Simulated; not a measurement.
## Ba$_{2}$ScO$_{3}$F: energy from the work of forces and stress

```yaml
crystal:
  lattice:
    - [-2.08101, 2.08101, 6.80574]
    - [2.08101, -2.08101, 6.80574]
    - [2.08101, 2.08101, -6.80574]
  atoms:
    - { symbol: Ba, position: [0.63660, 0.63660, 0.00000] }
    - { symbol: Ba, position: [0.36135, 0.36135, 0.00000] }
    - { symbol: Sc, position: [0.98740, 0.98740, 0.00000] }
    - { symbol: O, position: [0.00598, 0.50598, 0.50000] }
    - { symbol: O, position: [0.50598, 0.00598, 0.50000] }
    - { symbol: O, position: [0.83817, 0.83817, 0.00000] }
    - { symbol: F, position: [0.16453, 0.16453, 0.00000] }
```

Computed with DFT PBE, scalar-relativistic, plane waves, PAW.

Settings: cutoff 420 eV, Γ-centred mesh 8×8×8 on the computed 7-atom cell, Gaussian smearing of 0.02 eV; no spin polarisation.

At the start the stress (GPa, compression positive, xx yy zz yz xz xy) is 0.73 0.73 0.23 0.00 0.00 0.00 and the forces (eV/Å) are Ba1 (0.00, 0.00, -0.12); Ba2 (0.00, 0.00, 0.05); Sc3 (0.00, 0.00, -0.15); O4 (0.00, 0.00, 0.06); O5 (0.00, 0.00, 0.06); O6 (0.00, 0.00, -0.06); F7 (0.00, 0.00, 0.16). Each variant moves atoms by u and then strains the cell by ε, so an atom ends at (r + u)(1 + ε); shears are tensor components, each standing twice in ε. The starting volume is 117.89 Å³.

Variant 1: strain (xx yy zz yz xz xy, %) -1.15 -1.15 1.85 0.84 0.84 0.09, moves (Å) Ba1 (-0.002, -0.002, 0.003); Ba2 (0.001, 0.001, 0.022); Sc3 (-0.007, -0.007, -0.029); O4 (-0.002, 0.005, 0.021); O5 (0.005, -0.002, 0.021); O6 (0.020, 0.020, -0.050); F7 (-0.015, -0.015, 0.013). There the stress is 2.13 2.13 -1.66 -0.74 -0.74 -0.10 GPa and the forces (eV/Å) are Ba1 (-0.05, -0.05, -0.03); Ba2 (0.04, 0.04, -0.34); Sc3 (0.07, 0.07, -0.10); O4 (-0.02, -0.02, -0.18); O5 (-0.02, -0.02, -0.18); O6 (0.00, 0.00, 0.65); F7 (-0.01, -0.01, 0.17).

Variant 2: strain (xx yy zz yz xz xy, %) 5.10 0.87 -6.01 0.00 0.00 0.36, moves (Å) Ba1 (0.000, 0.000, -0.008); Ba2 (0.000, 0.000, -0.021); Sc3 (0.000, 0.000, 0.019); O4 (0.000, 0.000, -0.040); O5 (0.000, 0.000, 0.045); O6 (0.000, 0.000, 0.033); F7 (0.000, 0.000, -0.027). There the stress is -3.12 0.28 9.95 0.00 0.00 -0.42 GPa and the forces (eV/Å) are Ba1 (0.00, 0.00, -0.14); Ba2 (0.00, 0.00, 0.55); Sc3 (0.00, 0.00, 0.87); O4 (0.00, 0.00, 0.05); O5 (0.00, 0.00, -0.09); O6 (0.00, 0.00, -1.63); F7 (0.00, 0.00, 0.39).

Variant 3: no strain, moves (Å) O4 (0.000, 0.225, 0.000). There the stress is 0.62 1.13 0.67 0.26 0.00 0.00 GPa and the forces (eV/Å) are Ba1 (0.00, 0.20, 0.01); Ba2 (0.00, 0.02, -0.02); Sc3 (0.00, 0.23, -0.15); O4 (0.00, -1.09, -0.04); O5 (0.00, 0.72, 0.05); O6 (0.00, -0.04, 0.02); F7 (0.00, -0.04, 0.12).

Variant 4: strain (xx yy zz yz xz xy, %) -1.00 5.55 4.46 0.00 -0.36 0.00, moves (Å) Ba1 (-0.014, 0.000, 0.013); Ba2 (-0.001, 0.000, -0.003); Sc3 (-0.022, 0.000, -0.005); O4 (-0.005, 0.000, 0.008); O5 (0.004, 0.000, 0.027); O6 (-0.011, 0.000, 0.006); F7 (0.049, 0.000, -0.045). There the stress is -2.81 -8.17 -7.71 0.00 0.25 0.00 GPa and the forces (eV/Å) are Ba1 (0.01, 0.00, -0.61); Ba2 (-0.04, 0.00, 0.31); Sc3 (0.20, 0.00, -0.27); O4 (0.01, 0.00, 0.01); O5 (-0.08, 0.00, -0.28); O6 (-0.04, 0.00, 0.48); F7 (-0.05, 0.00, 0.35).

**Question.** Estimate each change of free energy from forces and stresses by the trapezoid rule along the path (r + tu)(1 + tε), t from 0 to 1, and compare with the computed change.

**Answer.** The derivative of the energy along the path is −F·u(1 + tε) for the atoms and −V σ(1 + tε)⁻¹ : ε for the cell, with F, σ and V taken at t (σ positive in compression; 1 eV/Å³ = 160.2 GPa). Averaging t = 0 and t = 1 gives, in meV per atom:
```csv
variant,work on atoms,work on cell,sum,computed
1,2.2,6.1,8.3,8.4
2,4.9,39.7,44.6,41.8
3,17.5,0.0,17.5,17.1
4,3.0,39.7,42.7,46.7
```

The rule is exact for a quadratic energy surface and overshoots a term ct³ by c/2, so the difference between the last two columns measures the net anharmonic part along the path (terms of opposite sign can cancel, and the finite basis adds a little): 1 to 8 % here.

Cost: 5 runs of about 6.3 core-minutes in all, on Arm Neoverse V1 (shared hosts).